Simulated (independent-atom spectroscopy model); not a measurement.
## Tl₂CrO₄: X-ray fluorescence

Material: Tl₂CrO₄, density 6.956 g/cm³ (from a DFT-relaxed cell). Simulated primary fluorescence of a thick homogeneous sample (Sherman equation, xraylib cascade cross sections); no secondary enhancement or detector response. Only a fixed set of main lines is modelled (Kα, Kβ; from Sc Lℓ, Lη, Lα, Lβ1-4,6,15, Lγ1-3; from Gd Mα and Mβ, which are rough), and Siegbahn partners within 80 eV are merged at their weighted mean. Lines under 1 keV or 0.3 % are left out.

Conditions: 15 keV photons, incidence 45°, take-off 45° from the surface.

```csv
energy (keV),assignment,relative intensity,depth (μm)
2.270,"Tl Mα1,2",3.7,1.0
2.362,Tl Mβ,2.4,1.1
5.412,"Cr Kα1,2",3.1,1.7
5.947,"Cr Kβ1,3",0.47,2.1
8.953,Tl Lℓ,4.8,3.8
10.172,Tl Lα2,11.2,4.4
10.268,Tl Lα1,100.0,4.5
10.994,Tl Lη,2.1,4.8
11.812,Tl Lβ6,1.7,5.2
12.213,Tl Lβ1,86.2,5.4
12.269,"Tl Lβ2,15",25.5,5.4
14.291,Tl Lγ1,14.8,4.6
```

The depth is the 1/e sampling depth of each line in this geometry.

Q: How do the shares of the listed intensity compare with the atomic fractions?

A: Tl: 98.6 % of the intensity, 28.6 % of the atoms; Cr: 1.4 % of the intensity, 14.3 % of the atoms. Excitation, fluorescence yield and absorption in the matrix differ from line to line. No peak is listed for O (not excited, outside the range or under the cut).
